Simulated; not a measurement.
A plane-wave DFT run (scalar-relativistic PAW potentials unless the input names others): input and command.

```yaml
crystal:
  lattice:
    - [8.1287831533, 0.0, 0.0]
    - [0.0, 5.1473898805, 0.0]
    - [0.0, 0.0, 9.6057132883]
  atoms:
    - { symbol: Sr, position: [0.8496228813, 0.25, 0.0778280168] }
    - { symbol: Sr, position: [0.6503771187, 0.75, 0.5778280168] }
    - { symbol: Sr, position: [0.3496228813, 0.25, 0.4221719832] }
    - { symbol: Sr, position: [0.1503771187, 0.75, 0.9221719832] }
    - { symbol: Sr, position: [0.9811553082, 0.25, 0.6732754379] }
    - { symbol: Sr, position: [0.5188446918, 0.75, 0.1732754379] }
    - { symbol: Sr, position: [0.4811553082, 0.25, 0.8267245621] }
    - { symbol: Sr, position: [0.0188446918, 0.75, 0.3267245621] }
    - { symbol: Si, position: [0.2474400674, 0.25, 0.102455884] }
    - { symbol: Si, position: [0.2525599326, 0.75, 0.602455884] }
    - { symbol: Si, position: [0.7474400674, 0.25, 0.397544116] }
    - { symbol: Si, position: [0.7525599326, 0.75, 0.897544116] }
basis:
  ecutwfc: 420
kpoints:
  mp_grid: { grid: [6, 8, 4] }
hamiltonian:
  xc: pbe
scf:
  occupations: { method: fixed }
  max_iter: 75
output:
  forces: true
  eigenvalues: true
  stress: true
```

```bash
dft run input.yaml --threads 1 --pin off --max-ram 2560MiB --backend cpu --events-out ev --progress --plain --runs-dir out
```

Abridged log:
```
Basis set: ecut = 420 eV, 7851 PW (Γ), exchange–correlation on 120×72×144 points (8 copies of the dense FFT grid, shifted against one another)
Bands: 60, of which v1, the nominal top of the filled ones, is band 48 counted from 1 (47 counted from 0)
Symmetry: 8 space group operations
k-points: 60 of 192
SCF iter   1: F=—  HF=-30901.455222 eV  |F-HF|=—  |Δ(HF+E_count)|=         —  Δρ=1.27e-3  dr2=9.30e-3  ethr=1.77e-3  ⟨swp⟩=6.6  Hψ=15061  notcnv=0  defer=521
SCF iter   2: F=—  HF=-30901.460039 eV  |F-HF|=—  |Δ(HF+E_count)|=   4.82e-3  Δρ=7.78e-4  dr2=3.56e-3  ethr=9.69e-6  ⟨swp⟩=4.0  Hψ=7163  notcnv=0  defer=593
SCF iter   3: F=—  HF=-30901.460860 eV  |F-HF|=—  |Δ(HF+E_count)|=   8.21e-4  Δρ=1.79e-4  dr2=1.65e-4  ethr=3.71e-6  ⟨swp⟩=2.0  Hψ=4441  notcnv=0  defer=531
automatic band count: iteration 3 solves 59 bands in place of 60: the levels show a gap, and the empty bands left out lie too high to hold charge; the band table lists the bands solved (type scf.n_extra_bands for more)
SCF iter   4: F=—  HF=-30901.460837 eV  |F-HF|=—  |Δ(HF+E_count)|=   2.22e-5  Δρ=7.38e-5  dr2=2.71e-5  ethr=1.72e-7  ⟨swp⟩=2.0  Hψ=5913  notcnv=0  defer=410
automatic band count: iteration 4 solves 57 bands in place of 59: the levels show a gap, and the empty bands left out lie too high to hold charge; the band table lists the bands solved (type scf.n_extra_bands for more)
SCF iter   5: F=—  HF=-30901.460923 eV  |F-HF|=—  |Δ(HF+E_count)|=   8.54e-5  Δρ=1.61e-5  dr2=1.01e-6  ethr=2.82e-8  ⟨swp⟩=2.0  Hψ=5774  notcnv=0  defer=393
SCF iter   6: F=—  HF=-30901.460923 eV  |F-HF|=—  |Δ(HF+E_count)|=   1.02e-7  Δρ=6.41e-6  dr2=1.41e-7  ethr=1.05e-9  ⟨swp⟩=2.0  Hψ=5711  notcnv=0  defer=393
SCF iter   7: F=-30901.460923 eV  HF=-30901.460923 eV  |F-HF|=1.45e-9  |Δ(HF+E_count)|=   8.52e-9  Δρ=1.70e-6  dr2=8.36e-9  ethr=1.04e-10  ⟨swp⟩=19.9  Hψ=22685  notcnv=0
SCF 1 converged in 7 iterations: F = -30901.460923 eV  dr2 = 8.36e-9
SCF converged after 7 iterations
Free energy (F): -30901.460923 eV
Harris-Foulkes:  -30901.460923 eV  (|F-HF|=1.45e-9)
Internal energy: -30901.460923 eV  (E = F + TS)
E sigma→0 (E₀):  -30901.460923 eV
Fermi energy:    6.612540 eV
--- Forces (eV/Å), atoms counted from 1 ---
  atom   1  Sr    -0.00193455     0.00000000    -0.00051661
  atom   2  Sr     0.00193455     0.00000000    -0.00051661
  atom   3  Sr    -0.00193455     0.00000000     0.00051661
  atom   4  Sr     0.00193455     0.00000000     0.00051661
  atom   5  Sr     0.00073525     0.00000000    -0.00135713
  atom   6  Sr    -0.00073525     0.00000000    -0.00135713
  atom   7  Sr     0.00073525     0.00000000     0.00135713
  atom   8  Sr    -0.00073525     0.00000000     0.00135713
  atom   9  Si     0.00305280     0.00000000     0.00045493
  atom  10  Si    -0.00305280     0.00000000     0.00045493
  atom  11  Si     0.00305280     0.00000000    -0.00045493
  atom  12  Si    -0.00305280     0.00000000    -0.00045493
--- Stress (GPa, compression-positive) ---
       -0.011802       0.000000       0.000000
        0.000000      -0.018153       0.000000
        0.000000       0.000000      -0.002729
  P = ⅓ Tr σ = -0.0109 GPa (-0.109 kbar)
```

One setting here is unusual or wrong in general: fixed occupations typed without regard to the gap (scf.occupations: {"method": "gaussian", "width": 0.02} → {"method": "fixed"}). For this cell it did little harm to the result: the run converged in 7 SCF iterations with an energy at zero smearing within 0.01 meV/atom of the reference's, pressure -0.01 GPa, largest force 0.003 eV/Å, gap on the mesh 0.35 eV. A reference run on usual settings, whose relaxation ended at this geometry, converged, and the end of its own relaxation has pressure -0.01 GPa, largest force 0.003 eV/Å, gap on the mesh 0.35 eV.

Time: 92 s on 1 thread of Arm Neoverse V1 (shared host), peak memory 1.1 GiB.